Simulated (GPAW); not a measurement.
HfTe2:

```xyz
3
Lattice="3.9924 0.0000 0.0000 -1.9962 3.4575 0.0000 0.0000 0.0000 7.0324" Properties=species:S:1:pos:R:3 pbc="T T T"
Hf    0.0000    0.0000    0.0000
Te    1.9962    1.1525    5.2933
Te    0.0000    2.3050    1.7391
```

The cell is a database's computed one.

Program: GPAW 26.7.0. Alike in all runs: no spin polarisation; cell as given; k mesh 8 × 8 × 4; cutoff (eV) 600.

Q: Order these runs on this cell by their pressure, lowest first.
A. level PBE; potentials or basis GPAW PAW data sets (gpaw-data 1.2.1), pw; smearing gaussian 0.029 eV
B. level PBEsol; potentials or basis PAW data sets generated in the run's folder for this functional, pw; smearing gaussian 0.1 eV
C. level RPBE; potentials or basis the program's PAW data sets (release 1.2.1) made for this functional, pw; smearing gaussian 0.01 eV; band path GMKGALHA,LM,KH; band points 80

A: B (-2.2 GPa), A (0.5 GPa), C (2.3 GPa).

Caveats: this functional lacks dispersion, which binds the layers, so the pressure and a relaxed spacing across them are unreliable.

Wall-clock times with 3 atoms in the input: PBE single point, 42 s; PBEsol single point, 50 s; RPBE band structure, 2 min. They ran on one thread of Intel Xeon Platinum 8175M (Skylake/Cascade Lake). Each time covers all that its run computed. The hosts were shared, so the times are rough.
